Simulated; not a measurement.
# CuO (P1): a series of runs

One crystal, CuO, is run at these levels: PBE+D3(BJ), PBEsol, PBE; tasks: relaxation of cell and atoms, single point.

All numbers are computed with an electronic-structure code; they aren't measurements. Logs are shortened: lines on timing, memory, paths and dates and some standing lists are left out, and cuts for length are marked.

### 1 The crystal as given

The typed cell holds 4 atoms: a = 2.993 Å, b = 2.993 Å, c = 5.184 Å, α = 73.22°, β = 73.22°, γ = 60.00°.

The cell comes from a database or a generator and needn't be the stable form of this composition.

### 2 Relaxation of cell and atoms, PBE+D3(BJ)

input.yaml

```yaml
crystal:
  lattice:
    - [0.0, -2.11656, -2.11656]
    - [-2.11656, 0.0, -2.11656]
    - [2.11656, 2.11656, -4.23312]
  atoms:
    - { symbol: Cu, position: [0.50388754, 0.47698801, 0.4880064] }
    - { symbol: Cu, position: [0.00388754, 0.97698801, 0.9880064] }
    - { symbol: O, position: [0.74611246, 0.77301199, 0.7619936] }
    - { symbol: O, position: [0.24611246, 0.27301199, 0.2619936] }
hamiltonian:
  xc: pbe
  pseudopotentials: { kind: paw }
  dispersion: d3bj
kpoints:
  mp_grid: { grid: [10, 10, 6] }
scf:
  occupations: { method: fermi_dirac, width: 0.05 }
output:
  forces: true
  stress: true
  eigenvalues: true
  write_density: true
  write_potential: true
  elf: true
  volumetric_format: npy
relax:
  f_tol: 0.01
  max_steps: 40
  cell: { stress_tol: 0.05 }
```

Potentials or basis: built-in PAW.

Run with:

```sh
$ dft run input.yaml --threads 2 --pin off --max-ram 5632MiB --backend cpu --events-out ev --progress --plain --runs-dir out
```

The program printed:

```text
Warning: RAYON_NUM_THREADS=2 ignored (pool sized by the plan → 2); use --threads N
Engine: dft, aarch64-unknown-linux-gnu
Pseudopotentials: kind: paw
Pseudopotential: Cu, paw, valence charge 19, recommended cutoff 420 eV (normal), Cu.paw
Pseudopotential: O, paw, valence charge 6, recommended cutoff 420 eV (normal), O.paw
Functional definition: PBE
  parameter kappa = 0.804
  parameter beta = 0.06672455060314922
  exchange = pbe_x(kappa = kappa, mu = beta*pi^2/3)
  correlation = pbe_c(beta = beta)
Crystal: 4 atoms, lattice volume = 37.927 Å³
Basis set: ecut = 420 eV, 707 PW (Γ), exchange–correlation on 48×48×72 points (8 copies of the dense FFT grid, shifted against one another)
Bands: 30, of which v1, the nominal top of the filled ones, is band 25 counted from 1 (24 counted from 0)
Symmetry: 2 space group operations
Space group: P1 (ITA 1), of the structure as read, at distance tolerance 3.4e-5 Å
k-points: 304 of 600 (time reversal used)
Non-local potential: Cu, projectors of the file, l = 0: 3, l = 1: 2, l = 2: 3, l = 3: 1
Non-local potential: O, projectors of the file, l = 0: 2, l = 1: 2, l = 2: 1
PAW form: soft (Blöchl's): semilocal exchange-correlation on the pseudo side does not see the compensation charge
PAW one-centre angular grid: Cu, 590 points (default); XC on 64 Gauss nodes
PAW one-centre angular grid: O, 110 points (default); XC on 64 Gauss nodes
Initial density: superposition of atomic densities (neutral atoms: chi_scale 0, normalization atom), corrected by the library's trained network
Initial wavefunctions: pseudopotential atomic-orbital guess
Functional: x = pbe(κ = 0.804, μ = 0.2195149727645171), c = pbe(β = 0.06672455060314922)
SCF iter   1: F=—  HF=-14382.839558 eV  |F-HF|=—  |Δ(HF+E_count)|=         —  Δρ=1.76e-3  dr2=3.19e-4  ethr=1.77e-3  ⟨swp⟩=5.2  Hψ=30471  notcnv=0
preconditioner: auto → Kerker (q_TF=auto, 2.857 Å⁻¹)  [metal: Δε(μ)=0.002 eV  Ē_g=11.556 eV  σ=0.050 eV  W_gap=0.01  n_scr=16 (ndim 8)  ℏωp=35.2 eV  f_vac=0.000  D(μ)=3.12/eV (n_scr^D=36)]
SCF iter   2: F=—  HF=-14382.840195 eV  |F-HF|=—  |Δ(HF+E_count)|=   6.37e-4  Δρ=9.25e-4  dr2=9.30e-5  ethr=6.38e-7  ⟨swp⟩=3.2  Hψ=22808  notcnv=0
SCF iter   3: F=—  HF=-14382.840321 eV  |F-HF|=—  |Δ(HF+E_count)|=   1.26e-4  Δρ=2.29e-4  dr2=1.16e-5  ethr=1.86e-7  ⟨swp⟩=2.6  Hψ=13460  notcnv=0
SCF iter   4: F=—  HF=-14382.840322 eV  |F-HF|=—  |Δ(HF+E_count)|=   8.08e-7  Δρ=7.47e-5  dr2=1.72e-6  ethr=2.31e-8  ⟨swp⟩=2.0  Hψ=13458  notcnv=0
SCF iter   5: F=—  HF=-14382.840322 eV  |F-HF|=—  |Δ(HF+E_count)|=   1.18e-7  Δρ=3.33e-5  dr2=2.99e-7  ethr=3.45e-9  ⟨swp⟩=2.3  Hψ=14132  notcnv=0
SCF iter   6: F=-14382.840322 eV  HF=-14382.840322 eV  |F-HF|=1.05e-8  |Δ(HF+E_count)|=   7.02e-8  Δρ=8.64e-6  dr2=1.70e-8  ethr=2.00e-10  ⟨swp⟩=7.0  Hψ=55026  notcnv=0
SCF 1 converged in 6 iterations: F = -14382.840322 eV  dr2 = 1.70e-8
relax step   1: F+E_penalty+E_count = -14382.84032247 eV  Δ(F+E_penalty+E_count) = +0.000e0 eV  max|allowed force component| = 1.134e0 eV/Å  Δτ_max = 0.0000 Å  P = +0.425 GPa  Ω = 37.927 Å³  (6 SCF iters, dr2 threshold 1.00e-7 eV, accepted)
Crystal: 4 atoms, lattice volume = 37.646 Å³
Initial density: handed on by an earlier stage of this run
Initial wavefunctions: those handed on with the density
iter 1 solved again at ethr=2.06e-6 eV; its pass at ethr=3.10e-3 eV (dr2=1.03e-3 eV) is discarded
SCF iter   1: F=—  HF=-14382.918824 eV  |F-HF|=—  |Δ(HF+E_count)|=         —  Δρ=3.85e-3  dr2=1.04e-3  ethr=2.06e-6  ⟨swp⟩=2.1  Hψ=40559  notcnv=0
preconditioner: auto → Kerker (q_TF=auto, 2.860 Å⁻¹)  [metal: Δε(μ)=0.005 eV  Ē_g=11.620 eV  σ=0.050 eV  W_gap=0.02  n_scr=16 (ndim 8)  ℏωp=35.3 eV  f_vac=0.000  D(μ)=2.97/eV (n_scr^D=28)]
SCF iter   2: F=—  HF=-14382.918847 eV  |F-HF|=—  |Δ(HF+E_count)|=   2.32e-5  Δρ=2.01e-3  dr2=2.97e-4  ethr=2.06e-6  ⟨swp⟩=1.0  Hψ=9120  notcnv=0
SCF iter   3: F=—  HF=-14382.918895 eV  |F-HF|=—  |Δ(HF+E_count)|=   4.80e-5  Δρ=1.89e-4  dr2=1.03e-5  ethr=5.93e-7  ⟨swp⟩=1.9  Hψ=13649  notcnv=0
[... 65 lines left out ...]
iter 5 did not close the SCF: its close was put off for the readings that it lacked (scf_convergence_deferred on its scf_iter line)
SCF iter   5: F=-14383.080465 eV  HF=-14383.080465 eV  |F-HF|=1.42e-10  |Δ(HF+E_count)|=  8.73e-10  Δρ=1.09e-6  dr2=2.67e-10  ethr=6.43e-12  ⟨swp⟩=2.0  Hψ=13644  notcnv=0
SCF iter   6: F=-14383.080465 eV  HF=-14383.080465 eV  |F-HF|=2.36e-11  |Δ(HF+E_count)|=  4.00e-11  Δρ=3.37e-7  dr2=3.17e-11  ethr=1.00e-12  ⟨swp⟩=4.0  Hψ=44833  notcnv=0
SCF 7 converged in 6 iterations: F = -14383.080465 eV  dr2 = 3.17e-11
relax step   7: F+E_penalty+E_count = -14383.08046517 eV  Δ(F+E_penalty+E_count) = -1.014e-4 eV  max|allowed force component| = 3.615e-5 eV/Å  Δτ_max = 0.0000 Å  P = -0.001 GPa  Ω = 37.149 Å³  energy of the carried Pulay correction = +9.553e-5 eV  (6 SCF iters, accepted)
iter 1 solved again at ethr=7.04e-9 eV; its pass at ethr=3.10e-3 eV (dr2=3.52e-6 eV) is discarded
SCF iter   1: F=—  HF=-14383.080363 eV  |F-HF|=—  |Δ(HF+E_count)|=         —  Δρ=5.39e-6  dr2=1.56e-9  ethr=7.04e-9  ⟨swp⟩=3.0  Hψ=57302  notcnv=0
SCF iter   2: F=—  HF=-14383.080366 eV  |F-HF|=—  |Δ(HF+E_count)|=   2.41e-6  Δρ=3.03e-6  dr2=5.77e-10  ethr=3.12e-12  ⟨swp⟩=2.9  Hψ=18522  notcnv=0
SCF iter   3: F=—  HF=-14383.080366 eV  |F-HF|=—  |Δ(HF+E_count)|=  8.97e-10  Δρ=6.93e-7  dr2=4.04e-11  ethr=1.15e-12  ⟨swp⟩=2.0  Hψ=14301  notcnv=0
iter 4 did not close the SCF: its close was put off for the readings that it lacked (scf_convergence_deferred on its scf_iter line)
SCF iter   4: F=-14383.080366 eV  HF=-14383.080366 eV  |F-HF|=1.64e-11  |Δ(HF+E_count)|=  2.00e-11  Δρ=2.63e-7  dr2=1.86e-11  ethr=1.00e-12  ⟨swp⟩=2.4  Hψ=13202  notcnv=0
iter 5 did not close the SCF: its close was put off for the readings that it lacked (scf_convergence_deferred on its scf_iter line)
SCF iter   5: F=-14383.080366 eV  HF=-14383.080366 eV  |F-HF|=0.00e0  |Δ(HF+E_count)|=    0.00e0  Δρ=6.86e-8  dr2=1.21e-12  ethr=1.00e-12  ⟨swp⟩=1.0  Hψ=9120  notcnv=0
iter 6 did not close the SCF: its close was put off for the readings that it lacked (scf_convergence_deferred on its scf_iter line)
SCF iter   6: F=-14383.080366 eV  HF=-14383.080366 eV  |F-HF|=7.28e-12  |Δ(HF+E_count)|=  1.82e-12  Δρ=2.22e-8  dr2=1.02e-13  ethr=1.00e-12  ⟨swp⟩=1.0  Hψ=9120  notcnv=0
iter 7 did not close the SCF: its close was put off for the readings that it lacked (scf_convergence_deferred on its scf_iter line)
SCF iter   7: F=-14383.080366 eV  HF=-14383.080366 eV  |F-HF|=1.82e-12  |Δ(HF+E_count)|=  3.64e-12  Δρ=9.91e-9  dr2=2.05e-14  ethr=1.00e-12  ⟨swp⟩=1.0  Hψ=9120  notcnv=0
SCF iter   8: F=-14383.080366 eV  HF=-14383.080366 eV  |F-HF|=1.82e-12  |Δ(HF+E_count)|=  1.82e-12  Δρ=3.08e-9  dr2=2.63e-15  ethr=1.00e-12  ⟨swp⟩=2.1  Hψ=27086  notcnv=0
SCF 8 converged in 8 iterations: F = -14383.080366 eV  dr2 = 2.63e-15
relax step   8: F+E_penalty+E_count = -14383.08036561 eV  Δ(F+E_penalty+E_count) = +9.957e-5 eV  max|allowed force component| = 3.611e-5 eV/Å  Δτ_max = 0.0000 Å  P = -0.003 GPa  Ω = 37.149 Å³  stress off target by 5.59e-3 GPa  SCF on the basis re-selected at this cell (its energy is not comparable with the rows above)  (8 SCF iters)
basis re-selected at this cell: Δ(F+E_penalty+E_count) = +9.957e-5 eV, ΔP = -0.002 GPa vs the last step (what re-selecting the basis moved, of the pressure what is left beyond the Pulay correction that the steps carried, after the strain that the cell walked since its last selection, with what the two solves' SCF thresholds leave and, on support functions, any second-order correction that the steps lacked; it is no measure of the basis error at this ecutwfc). This SCF's stress stands 5.59e-3 GPa from its target on what of the cell is left free (relax.cell.stress_tol is 5.00e-2 GPa) and its largest allowed force component is 3.61e-5 eV/Å (relax.f_tol is 1.00e-2 eV/Å): within both
SCF converged after 8 iterations
Free energy (F): -14383.080366 eV
Harris-Foulkes:  -14383.080366 eV  (|F-HF|=1.82e-12)
Internal energy: -14383.056668 eV  (E = F + TS)
E sigma→0 (E₀):  -14383.068517 eV
Entropy (-TS):   -0.023698 eV (-5.924 meV/atom)
Fermi energy:    13.614578 eV
--- Per-component energies (eV) ---
  E_band       = -768.543193
  E_kinetic    = 942.652759
  E_local      = -9112.372591  (includes V_loc(G=0)·N_el)
  E_nonlocal   = 887.296499
  E_hartree    = 3955.960881
  E_xc         = -323.405204
  E_vxc        = -415.231009  (∫ρ·V_xc dr)
  E_paw        = -3646.293482  (= ΣΔE_a)
  E_vpaw       = -982.815455  (= ΣTr[D̂ρ^β])
  E_aug_tail   = 0.004846  (compensation charges beyond the density's cutoff)
  E_ewald      = -7085.667186
  E_disp       = -1.233190  (pairwise vdW)
  E_smearing   = -0.023698  (= −TS)
  E_closure    = 0.000000  (closes the sum)
  Σ components = -14383.080366   (vs F -14383.080366, Δ=0.00e0)
--- Forces (eV/Å), atoms counted from 1 ---
  atom   1  Cu     0.00003611    -0.00003181    -0.00002321
  atom   2  Cu     0.00003611    -0.00003181    -0.00002321
  atom   3  O     -0.00003611     0.00003181     0.00002321
  atom   4  O     -0.00003611     0.00003181     0.00002321
  max |Σ_I F_I| component: 1.07e-9 eV/Å
--- Stress (GPa, compression-positive) ---
       -0.002160       0.000405       0.000198
        0.000405      -0.005457      -0.000527
        0.000198      -0.000527      -0.002010
  P = ⅓ Tr σ = -0.0032 GPa (-0.032 kbar)
--- Band table (eV; the first three rows and the last of 304) ---
  k-point 0: bands = ["-98.5534", "-98.5521", "-55.9520", "-55.9384", "-55.9375", "-55.9342", "-55.9317", "-55.9312", "-6.1781", "-4.8250", "5.8877", "8.5188", "8.5239", "11.0952", "11.0959", "11.1042", "11.1283", "11.1364", "11.1381", "11.3716", "11.3750", "11.7494", "11.7501", "12.1904", "14.3766", "14.3836", "15.0914", "19.3492", "23.3607", "27.4336"]
  k-point 1: bands = ["-98.5533", "-98.5522", "-55.9509", "-55.9390", "-55.9373", "-55.9340", "-55.9320", "-55.9318", "-6.1008", "-4.9332", "6.1444", "8.6069", "8.6119", "10.3184", "10.4941", "10.4976", "11.1678", "11.1719", "11.4094", "11.7056", "11.7066", "12.0054", "12.0071", "12.1176", "14.2550", "14.2614", "15.6203", "19.2424", "23.5653", "27.7029"]
  k-point 2: bands = ["-98.5531", "-98.5524", "-55.9479", "-55.9409", "-55.9366", "-55.9338", "-55.9336", "-55.9323", "-5.8820", "-5.2126", "6.8611", "8.8657", "8.8706", "9.1349", "9.8370", "9.8413", "11.2770", "11.2806", "11.5633", "11.5875", "11.5892", "11.9401", "12.7304", "12.7307", "13.9082", "13.9129", "16.7305", "18.7810", "24.3173", "27.6209"]
  k-point 303: bands = ["-98.5519", "-98.5519", "-55.9514", "-55.9514", "-55.9397", "-55.9397", "-55.9364", "-55.9364", "-4.7749", "-4.7749", "6.9152", "6.9152", "8.3446", "8.3446", "8.9853", "8.9853", "11.2960", "11.2960", "11.8379", "11.8379", "12.0844", "12.0844", "13.0397", "13.0397", "13.1671", "13.1671", "20.9174", "20.9174", "23.2396", "23.2396"]
--- Relaxed structure (6 steps of the walk, 6 accepted, 2 SCFs on fresh bases) ---
  F+E_penalty+E_count = -14383.08036561 eV   max|allowed force component| = 3.611e-5 eV/Å   (the final SCF, on the basis selected at the relaxed cell)
  cell:  # Å, volume = 37.1487 Å³
    - [0.0002358597446094977, -2.1025700670467042, -2.099350283576341]
    - [-2.1024411907512515, 0.00021750786616411572, -2.0993319316978956]
    - [2.10434474647123, 2.1044185671313467, -4.200784926981934]
  atoms:
    - { symbol: Cu, position: [0.49999850184735145, 0.5000011361562648, 0.4999997389357528] }
    - { symbol: Cu, position: [-1.4981526487156671e-6, 1.0000011361562648, 0.9999997389357527] }
    - { symbol: O, position: [0.7500014981526483, 0.7499988638437349, 0.7500002610642471] }
    - { symbol: O, position: [0.2500014981526486, 0.24999886384373513, 0.2500002610642473] }
```

It took 2.5 min on 2 threads of Arm Neoverse V1, shared host; peak memory 0.55 GiB.

Results:

```
Free energy                            : -14383.0804 eV
Relaxed volume                         : 9.29 Å³/atom
Relaxed cell                           : a = 2.971 Å, b = 2.971 Å, c = 5.148 Å, α = 73.30°, β = 73.30°, γ = 60.06°
Space group after relaxing (to 0.05 Å) : Fm-3m (No. 225)
Energy gained by relaxing              : 60.0 meV/atom
Ionic steps                            : 8
Pressure after relaxing                : 0.0 GPa
Band gap on the k mesh                 : none (metal or under the smearing width)
```

Step by step:
| step | energy change (eV) | largest force (eV/Å) | volume (Å³) |
| --- | --- | --- | --- |
| 1 | 0.0000 | 1.1971 | 37.93 |
| 2 | -0.0786 | 0.9988 | 37.65 |
| 3 | -0.2424 | 0.0106 | 37.28 |
| 4 | -0.2438 | 0.0002 | 37.09 |
| 5 | -0.2436 | 0.0002 | 37.17 |
| 6 | -0.2400 | 0.0002 | 37.17 |
| 7 | -0.2401 | 0.0001 | 37.15 |
| 8 | -0.2400 | 0.0001 | 37.15 |

Final structure:
```
CELL_PARAMETERS angstrom
0.00024 -2.10257 -2.09935
-2.10244 0.00022 -2.09933
2.10434 2.10442 -4.20078
ATOMIC_POSITIONS crystal
Cu 0.50000 0.50000 0.50000
Cu 0.00000 0.00000 0.00000
O 0.75000 0.75000 0.75000
O 0.25000 0.25000 0.25000
```

Caveat: the plane-wave basis is chosen anew once the cell has moved, so the energies of steps on either side of that aren't comparable; the pressure holds a Pulay correction of +0.8 GPa for the finite cutoff; the run has no spin polarisation; semilocal functionals often make such compounds metallic where correlation or magnetic order opens a gap, which also shifts bond lengths; pairwise dispersion overbinds metals, which lowers pressure and volume. With open d or f shells a metallic result of PBE can be an artefact of self-interaction; +U or a hybrid may open a gap.

### 3 Relaxation of cell and atoms, PBEsol

input.yaml, as its differences from that of step 2:

```diff
@@ -11,5 +11,4 @@
 hamiltonian:
-  xc: pbe
+  xc: pbesol
   pseudopotentials: { kind: paw }
-  dispersion: d3bj
 kpoints:
@@ -22,6 +21,2 @@
   eigenvalues: true
-  write_density: true
-  write_potential: true
-  elf: true
-  volumetric_format: npy
 relax:
```

Potentials or basis: built-in PAW.

Run with:

```sh
$ dft run input.yaml --threads 2 --pin off --max-ram 5632MiB --backend cpu --events-out ev --progress --plain --runs-dir out
```

Run time: 2.4 min. Hardware: 2 threads of Arm Neoverse V1, shared host; peak memory 0.54 GiB.

Results (log left out):

```
Free energy                            : -14295.9793 eV
Relaxed volume                         : 9.10 Å³/atom
Relaxed cell                           : a = 2.951 Å, b = 2.951 Å, c = 5.113 Å, α = 73.30°, β = 73.30°, γ = 60.06°
Space group after relaxing (to 0.05 Å) : Fm-3m (No. 225)
Energy gained by relaxing              : 63.0 meV/atom
Ionic steps                            : 8
Pressure after relaxing                : 0.0 GPa
Band gap on the k mesh                 : none (metal or under the smearing width)
```

Step by step:
```tsv
step	energy change (eV)	largest force (eV/Å)	volume (Å³)
1	0.0000	1.1113	37.93
2	-0.0898	0.9736	37.23
3	-0.2575	0.0061	36.36
4	-0.2583	0.0023	36.42
5	-0.2587	0.0001	36.43
6	-0.2519	0.0001	36.43
7	-0.2522	0.0000	36.39
8	-0.2519	0.0000	36.39
```

Final structure:
```
CELL_PARAMETERS angstrom
0.00027 -2.08817 -2.08497
-2.08792 0.00021 -2.08491
2.09003 2.09010 -4.17215
ATOMIC_POSITIONS crystal
Cu 0.50000 0.50000 0.50000
Cu 0.00000 0.00000 0.00000
O 0.75000 0.75000 0.75000
O 0.25000 0.25000 0.25000
```

Levels at points of the mesh, in eV from the Fermi level:
```tsv
k point	band 22	band 23	band 24	band 25	band 26	band 27	band 28	band 29
(0.00, 0.00, 0.00)	-1.90	-1.90	-1.44	0.79	0.80	1.50	5.61	9.86
(0.00, 0.00, -0.50)	-1.92	-0.24	-0.24	-0.24	-0.24	4.29	4.29	12.05
(0.00, -0.50, 0.00)	-1.55	-0.58	-0.58	-0.46	-0.46	7.32	7.32	9.61
(0.00, -0.50, -0.50)	-1.68	-1.48	-1.44	0.79	0.80	5.61	5.69	9.87
(-0.50, 0.00, 0.00)	-1.55	-0.58	-0.58	-0.46	-0.46	7.32	7.32	9.61
(-0.50, 0.00, -0.50)	-1.68	-1.48	-1.44	0.79	0.80	5.61	5.69	9.87
(-0.50, -0.50, 0.00)	-1.68	-1.48	-1.44	0.79	0.80	5.60	5.69	9.88
(-0.50, -0.50, -0.50)	-1.55	-0.58	-0.58	-0.46	-0.46	7.32	7.32	9.61
```

Caveat: the plane-wave basis is chosen anew once the cell has moved, so the energies of steps on either side of that aren't comparable; the pressure holds a Pulay correction of +0.9 GPa for the finite cutoff; the run has no spin polarisation; semilocal functionals often make such compounds metallic where correlation or magnetic order opens a gap, which also shifts bond lengths; the PAW data sets come from PBE, with cores solved anew for the run's functional, which leaves a small shift of forces and pressure.

### 4 Single point, PBE

input.yaml, as its differences from that of step 3:

```diff
@@ -11,3 +11,3 @@
 hamiltonian:
-  xc: pbesol
+  xc: pbe
   pseudopotentials: { kind: paw }
@@ -17,2 +17,4 @@
   occupations: { method: fermi_dirac, width: 0.05 }
+basis:
+  ecutwfc: "250 eV"
 output:
@@ -21,5 +23,5 @@
   eigenvalues: true
-relax:
-  f_tol: 0.01
-  max_steps: 40
-  cell: { stress_tol: 0.05 }
+  write_density: true
+  write_potential: true
+  elf: true
+  volumetric_format: npy
```

Run with:

```sh
$ dft run input.yaml --threads 2 --pin off --max-ram 5632MiB --backend cpu --events-out ev --progress --plain --runs-dir out
```

It took 12 s on 2 threads of Arm Neoverse V1, shared host; peak memory 0.44 GiB.

Results (log left out):

* Free energy: -14373.2865 eV
* Pressure: 3.4 GPa
* Largest force: 1.077 eV/Å
* Band gap on the k mesh: none (metal or under the smearing width)

Forces on the atoms (eV/Å):
```
Cu  -0.146  0.206 -1.047
Cu  -0.146  0.206 -1.047
O    0.146 -0.206  1.047
O    0.146 -0.206  1.047
```

Stress tensor (GPa, compression positive):
```
-0.21  0.15 -0.47
 0.15  0.62  0.94
-0.47  0.94  9.74
```

Levels at points of the mesh, in eV from the Fermi level:
```csv
k point,band 23,band 24,band 25,band 26,band 27,band 28
"(0.00, 0.00, 0.00)",-1.48,-1.17,0.51,0.69,1.60,6.18
"(0.00, 0.00, -0.50)",-0.16,-0.16,-0.03,-0.03,4.41,4.41
"(0.00, -0.50, 0.00)",-0.69,-0.69,-0.36,-0.36,7.51,7.51
"(0.00, -0.50, -0.50)",-1.52,-1.51,0.66,0.76,6.00,6.14
"(-0.50, 0.00, 0.00)",-0.82,-0.82,-0.35,-0.35,7.49,7.49
"(-0.50, 0.00, -0.50)",-1.59,-1.54,0.49,0.55,5.99,6.22
"(-0.50, -0.50, 0.00)",-1.77,-1.57,0.49,0.65,5.94,6.20
"(-0.50, -0.50, -0.50)",-0.79,-0.79,-0.51,-0.51,7.48,7.48
```

Caveat: the pressure holds a Pulay correction of +199.5 GPa for the finite cutoff; the run has no spin polarisation; semilocal functionals often make such compounds metallic where correlation or magnetic order opens a gap, which also shifts bond lengths; forces of over 1 eV/Å show positions far from the minimum, so gaps and moduli don't describe the material at rest; the cutoff lies under the one recommended for these potentials.

### 5 Overview

```csv
task,level,cell,cutoff (eV),gap on the mesh (eV),pressure (GPa),relaxed volume (Å³/atom)
relaxation of cell and atoms,PBE+D3(BJ),relaxed,420,none,0.0,9.29
relaxation of cell and atoms,PBEsol,relaxed,420,none,0.0,9.10
single point,PBE,as given,250,none,3.4,-
```

Alike in all rows: potentials or basis built-in PAW; no spin polarisation; k mesh 10 × 10 × 6; smearing fermi-dirac 0.05 eV.

Caveats: the run has no spin polarisation; semilocal functionals often make such compounds metallic where correlation or magnetic order opens a gap, which also shifts bond lengths; the plane-wave basis is chosen anew once the cell has moved, so the energies of steps on either side of that aren't comparable (some runs); pairwise dispersion overbinds metals, which lowers pressure and volume (some runs); the PAW data sets come from PBE, with cores solved anew for the run's functional, which leaves a small shift of forces and pressure (some runs); the pressure holds a Pulay correction of +199.5 GPa for the finite cutoff (some runs); forces of over 1 eV/Å show positions far from the minimum, so gaps and moduli don't describe the material at rest (some runs).

Absolute energies hang on the potentials; compare differences alone.
